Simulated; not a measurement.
# A series in volume per atom on LiIn

Results calculated with an electronic-structure code, not measured. Periodic Kohn-Sham DFT of a crystal at fixed atoms; pressure and stress are positive in compression; the energy is the free energy less that of spherical unpolarised free atoms; site moments are those in the method's own spheres, positive along +z.

Cell of the first row (space group Fd-3m, No. 227):
```
CELL_PARAMETERS angstrom
0.00000 3.32370 3.32370
3.32370 0.00000 3.32370
3.32370 3.32370 0.00000
ATOMIC_POSITIONS crystal
Li 0.00000 0.00000 0.00000
Li 0.25000 0.25000 0.25000
In 0.50000 0.50000 0.50000
In 0.75000 0.75000 0.75000
```

Settings of every row: method frozen-core PAW; functional PBEsol; relativity scalar; k mesh 9x9x9; filling fermi-dirac; smearing width 0.03 eV; wave cutoff 420 eV; paw set soft_2.

Atom start moment: 0 on all atoms.

Limits: PAW files made with PBE.

```
row  volume per atom (Å³)  pressure (GPa)
  1                18.359            2.58
  2                 19.14               ?
  3                19.531          -0.125
  4                19.726           -0.49
  5                20.312          -1.466
```

Question: what pressure should row 2 give?

Worked fit of pressure. Take u = (V_r/V)^(2/3) − 1 with V_r = 19.628 Å³ an atom, which is twice the finite (Eulerian) strain; such expansions in the strain, on which the Birch-Murnaghan equation of state is built, carry the rest volume and the bulk modulus. The shown rows have u = 0.04557, 0.00331, -0.00331, -0.02258. Least squares give pressure = −0.3095 + 55.255 × u + 178.9 × u² GPa; a straight line predicts inner rows, each left out in turn, worse (root mean square 0.12 against 0.00081 GPa). All shown rows lie on it to the printed digit. The pressure vanishes at u = 0.0055, or V = 19.47 Å³ an atom, and there the bulk modulus at fixed shape and fractions is B = −V dP/dV = (2/3)(1 + u) dP/du = 38.4 GPa. The withheld row has u = 0.01693, so the fit gives −0.3095 + 55.255 × (0.01693) + 178.9 × (0.01693)² = 0.677 GPa.

The calculation gave 0.668 GPa. The fit lies 0.009 GPa (1.3 % of the value, 0.22 % of the column's range) above it; its largest miss of a shown row is 0.000 GPa.

Cost: 5 timed runs behind this (inputs of 4 atoms) needed 5.4 to 38 s of wall time each (median 5.9 s), on one thread of Arm Neoverse V1. Launch command: `dft run input.yaml --threads 1 --pin off --max-ram 4096MiB --backend cpu --events-out ev --progress --plain --runs-dir out`. The hosts were shared, so the times are rough. The program was a development build.
